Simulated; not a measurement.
**NMR crystallography of In2O3 with La replacing In: given against relaxed positions**

Start: a supercell of In2O3 (corundum type, R-3c) built from an entry of the Crystallography Open Database (COD), with all atoms left at the host's positions.

Space group R3:H (No. 146); a = 10.9740, c = 14.5100 Å, γ = 120.00°.

| site | Wyckoff | site symmetry | x | y | z |
| --- | --- | --- | --- | --- | --- |
| La | 3a | 3. | 0.0000 | 0.0000 | 0.3573 |
| In2 | 9b | 1 | 0.1667 | 0.8333 | 0.6906 |
| In5 | 3a | 3. | 0.0000 | 0.0000 | 0.1427 |
| In6 | 9b | 1 | 0.1667 | 0.8333 | 0.4760 |
| In9 | 3a | 3. | 0.0000 | 0.0000 | 0.6427 |
| In10 | 9b | 1 | 0.8333 | 0.1667 | 0.3094 |
| In13 | 3a | 3. | 0.0000 | 0.0000 | 0.8573 |
| In14 | 9b | 1 | 0.8333 | 0.1667 | 0.5240 |
| O17 | 9b | 1 | 0.8157 | 0.9823 | 0.5833 |
| O18 | 9b | 1 | 0.3157 | 0.4823 | 0.5833 |
| O19 | 9b | 1 | 0.1490 | 0.1490 | 0.2500 |
| O20 | 9b | 1 | 0.3157 | 0.9823 | 0.5833 |
| O29 | 9b | 1 | 0.1843 | 0.0177 | 0.4167 |
| O30 | 9b | 1 | 0.6843 | 0.5177 | 0.4167 |
| O31 | 9b | 1 | 0.8510 | 0.8510 | 0.7500 |
| O32 | 9b | 1 | 0.6843 | 0.0177 | 0.4167 |

One atom of each set is listed; the run and its k-mesh use a cell of 40 atoms with edges of 7.97, 7.97, 7.97 Å.

All values are calculated (DFT, PBE, plane waves and PAW, scalar-relativistic, 420 eV cutoff, Γ-centred 3×3×3 k-points, Fermi–Dirac smearing 0.01 eV), not measured.

The largest force at the start is 3.8 eV/Å. Relaxing the ions at fixed cell moves them by 0.284 Å at most (atom 1, La) and 0.093 Å rms.

```
site  moved (Å)                   first shell before                    first shell after  V_zz before (10²¹ V/m²)  η before
  La      0.284                   6 O at 2.12–2.26 Å                   6 O at 2.26–2.50 Å                    10.29      0.00
 In2      0.016                   6 O at 2.12–2.26 Å                   6 O at 2.11–2.33 Å                     4.88      0.02
 In6      0.069                   6 O at 2.12–2.26 Å                   6 O at 2.08–2.26 Å                     5.03      0.15
 In9      0.012                   6 O at 2.12–2.26 Å                   6 O at 2.12–2.23 Å                     4.76      0.00
In10      0.049                   6 O at 2.12–2.26 Å                   6 O at 2.10–2.25 Å                     4.52      0.10
In14      0.036                   6 O at 2.12–2.26 Å                   6 O at 2.09–2.29 Å                     4.99      0.27
 O19      0.045  3 In at 2.12–2.26 Å, 1 La at 2.26 Å  3 In at 2.09–2.24 Å, 1 La at 2.50 Å                    -6.90      0.51
 O20      0.033                  4 In at 2.12–2.26 Å                  4 In at 2.10–2.24 Å                    -4.60      0.45
 O29      0.249  3 In at 2.12–2.26 Å, 1 La at 2.12 Å  3 In at 2.08–2.21 Å, 1 La at 2.26 Å                    -5.28      0.99
 O30      0.048                  4 In at 2.12–2.26 Å                  4 In at 2.10–2.27 Å                    -4.53      0.59
```

Q: How do the gradients change?

A: 

```json
{"site": "La", "V_zz after": "18.82", "η after": "0.00", "change of V_zz": "+8.53"}
{"site": "In2", "V_zz after": "5.90", "η after": "0.13", "change of V_zz": "+1.02"}
{"site": "In6", "V_zz after": "4.76", "η after": "0.58", "change of V_zz": "-0.27"}
{"site": "In9", "V_zz after": "1.93", "η after": "0.00", "change of V_zz": "-2.83"}
{"site": "In10", "V_zz after": "4.94", "η after": "0.55", "change of V_zz": "+0.42"}
{"site": "In14", "V_zz after": "5.69", "η after": "0.95", "change of V_zz": "+0.70"}
{"site": "O19", "V_zz after": "-6.09", "η after": "0.65", "change of V_zz": "+0.81"}
{"site": "O20", "V_zz after": "-4.16", "η after": "0.37", "change of V_zz": "+0.44"}
{"site": "O29", "V_zz after": "-6.11", "η after": "0.80", "change of V_zz": "-0.83"}
{"site": "O30", "V_zz after": "-4.24", "η after": "0.82", "change of V_zz": "+0.29"}
```

The largest change of V_zz is on La, from 10.29 to 18.82. In per cent, |V_zz| changes by +83 on La, -59 to +21 on In, -12 to +16 on O (all sites that start above 0.5). Where |V_zz| stays above 0.1, η moves most on In14, from 0.27 to 0.95. The table leaves out 6 of the 16 sites, with |V_zz| up to 4.83; their tensors move by 0.90 at most along any direction. The statements above cover all sites. The host's own positions weren't relaxed first, so part of the change far from the defect can be the host's relaxation.

The defect repeats with the cell of 40 atoms, so it feels its images: sites between two images don't show the values beside a lone defect, and zeros or small values of η there can come from the images' arrangement. In and O carry a gradient in the pure host already, so the values there aren't the defect's effect alone.
Before: Without spin–orbit coupling (the program notes it for In and La) the gradients can shift by some per cent, and by up to a factor of two, as the program warns. The cell keeps the host's lattice, where the PBE pressure is 14 GPa. The neighbours have not yet relaxed around the defect (largest force 3.8 eV/Å), so the values at and beside it are those of a strained start, not of the defect in a real crystal.
After: The relaxation keeps the site symmetry 3 of the start, so the impurity can move only along its axis; a start off the site could end lower. Without spin–orbit coupling (the program notes it for In and La) the gradients can shift by some per cent, and by up to a factor of two, as the program warns. The cell keeps the host's lattice, where the PBE pressure is 12 GPa.

Time and hardware: of two timed runs behind this (inputs of 40 atoms), the shorter needed 2.8 min of wall time and the longer 12 min, on one thread of Intel Xeon Platinum 8259CL (Skylake/Cascade Lake). Launch command: `dft run input.yaml --threads 1 --pin off --max-ram 3072MiB --backend cpu --events-out ev --progress --plain --runs-dir out`. The machines were shared with other jobs. The program was a development build.
